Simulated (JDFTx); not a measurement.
## SnS: single point with PBE

Crystal: SnS.

```
Sn S
1.0
     2.07400   -5.74000    0.00000
     2.07400    5.74000    0.00000
     0.00000    0.00000    4.17700
Sn S
2 2
Direct
  0.12000 0.88000 0.75000
  0.88000 0.12000 0.25000
  0.34900 0.65100 0.75000
  0.65100 0.34900 0.25000
```

Measurements of this composition are mostly on another form, of space group No. 62.

| Quantity | Value |
| --- | --- |
| Program | JDFTx 1.7.0 (patched build) |
| Task | single point |
| Functional | PBE |
| Potentials or basis | PseudoDojo-SR-PBE-0.5-standard |
| Cutoff | 980 eV |
| Density cutoff | 7837 eV |
| k mesh | 7 × 7 × 7 |
| Occupations | fermi-dirac, width 0.05 eV |
| Spin | no spin polarisation |
| Bands | 27 |
| Density cutoff over wavefunction cutoff | 8 |
| Max SCF steps | 100 |
| SCF threshold on the energy | 1e-09 Ha |
| Solver of the electrons | scf |
| Further solve for the empty bands | yes |

```json
{
 "Pressure": "-1.3 GPa",
 "Largest force": "0.396 eV/Å",
 "Band gap on the k mesh": "0.84 eV, indirect (least direct gap 0.97 eV)",
 "Loewdin charges": "Sn +0.46; S -0.39 e"
}
```

Forces in eV/Å, atoms in the order of the input:
```
Sn   0.000 -0.396  0.000
Sn   0.000  0.396  0.000
S    0.000  0.004  0.000
S    0.000 -0.004  0.000
```

Stress tensor (GPa, compression positive):
```
-1.83  0.00  0.00
 0.00 -0.12  0.00
 0.00  0.00 -1.84
```

Levels at points of the mesh, in eV from the valence-band top:
```
           k point  band 17  band 18  band 19  band 20  band 21  band 22  band 23  band 24
(0.00, 0.00, 0.00)    -3.01    -2.17    -1.69    -0.53     3.86     3.91     4.07     4.38
```

It took 13 min on 1 thread of Arm Neoverse V1, on a shared host, peak memory 0.77 GiB.

Caveat: the empty levels aren't tightly converged; spin-orbit coupling is left out, which moves the levels of the heavy elements; an odd mesh through Γ misses points on the zone boundary, where band edges often lie; the cell was measured hot, at 905 K.
